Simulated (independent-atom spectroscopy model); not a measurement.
Line intensities are computed for a thin foil, without absorption or detector efficiency. Only a fixed set of main lines is modelled (Kα, Kβ; from Sc Lℓ, Lη, Lα, Lβ1-4,6,15, Lγ1-3; from Gd Mα and Mβ, which are rough), and Siegbahn partners within 80 eV are merged at their weighted mean. Lines under 0.5 % are left out. Conditions: 80 keV beam, spectrum up to 40 keV.

Question: Which composition gives this spectrum?

```
energy (keV)  relative intensity
       0.183                13.7
       1.686                0.86
       1.922                21.8
       1.979               100.0
       1.996                 9.3
       2.052                38.6
       2.068                 1.4
       8.041                 2.4
       9.167                50.5
      10.510                 3.1
      10.525                0.60
      10.708                18.4
      10.868                 3.7
      10.919                 9.2
      12.513                 3.5
      12.841                0.77
      12.924                0.99
      14.933                 8.7
      16.734                 1.4
```

In this model the signal per atom, relative to the largest, is 0.206 for the peak at 0.183, 0.653 for the peak at 1.922, 1.00 for the peak at 1.979.

A. YB₂Ir₂
B. YB₂Ir₃
C. YB₄Ir₄
D. Y₂B₂Ir₃

Answer: B. Assignments: 0.183 B Kα1,2, 1.686 Y Lℓ, 1.922 Y Lα1,2, 1.979 Ir Mα1,2, 1.996 Y Lβ1, 2.052 Ir Mβ, 2.068 Y Lβ3,4, 8.041 Ir Lℓ, 9.167 Ir Lα1,2, 10.510 Ir Lβ4, 10.525 Ir Lβ6, 10.708 Ir Lβ1, 10.868 Ir Lβ3, 10.919 Ir Lβ2,15, 12.513 Ir Lγ1, 12.841 Ir Lγ2, 12.924 Ir Lγ3, 14.933 Y Kα1,2, 16.734 Y Kβ1,3. Intensity over signal per atom gives B 13.7/0.206 ≈ 67, Y 21.8/0.653 ≈ 33, Ir 100.0/1.00 ≈ 100, in the ratio 2 : 1 : 3.
